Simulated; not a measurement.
TiNCl:

```
Ti Cl N
1.0
     3.25800    0.00000    0.00000
     0.00000    3.93700    0.00000
     0.00000    0.00000    7.80300
Ti Cl N
2 2 2
Direct
  0.50000 0.00000 0.90000
  0.00000 0.50000 0.10000
  0.00000 0.00000 0.67000
  0.50000 0.50000 0.33000
  0.00000 0.00000 0.05000
  0.50000 0.50000 0.95000
```

* Program: an electronic-structure code
* Task: single point
* Functional: PBEsol
* Potentials or basis: built-in PAW
* Cutoff: 420 eV (not typed: the program's choice for these potentials)
* k mesh: 8 × 7 × 4
* Occupations: fermi-dirac, width 0.05 eV
* Spin: no spin polarisation

On this cell: pressure -1.6 GPa; largest force 0.675 eV/Å; band gap on the k mesh 0.56 eV, direct.

The same run follows on a disturbed copy (atoms moved at random, drawn with an rms of 0.05 Å):

```
CELL_PARAMETERS angstrom
3.25800 0.00000 0.00000
0.00000 3.93700 0.00000
0.00000 0.00000 7.80300
ATOMIC_POSITIONS crystal
Ti 0.51030 0.00593 0.90414
Ti 0.00779 0.49797 0.09700
Cl 0.99194 0.99582 0.67958
Cl 0.49150 0.48840 0.32902
N 0.99206 0.99791 0.04957
N 0.50284 0.49615 0.95001
```

What does the disturbed cell give?

The energy moves by +3.4 meV/atom; pressure 0.6 GPa; largest force 0.729 eV/Å; band gap on the k mesh 0.76 eV, direct.

Forces on the atoms (eV/Å):
```
Ti  -0.218 -0.263  0.462
Ti  -0.071  0.005 -0.183
Cl   0.094 -0.001 -0.723
Cl   0.082  0.046  0.066
N    0.400  0.026  0.209
N   -0.286  0.186  0.169
```

Stress tensor (GPa, compression positive):
```
-0.49 -0.08  0.57
-0.08 -0.72  0.38
 0.57  0.38  2.89
```

Caveats: odd divisions of the mesh miss points on the zone boundary, where band edges often lie, so the gap on the mesh can be too wide; the PAW data sets come from PBE, with cores solved anew for the run's functional, which leaves a small shift of forces and pressure.

A k mesh can miss the band edges.

Of two timed runs behind this (PBEsol single point; inputs of 6 atoms), the shorter took 6.2 s of wall time and the longer 18 s, on one thread of Intel Xeon at 2.3 GHz. Launch command: `dft run input.yaml --threads 1 --pin off --max-ram 3584MiB --backend cpu --events-out ev --progress --plain --runs-dir out`. The hosts were shared, so the times are rough. The program was a development build.
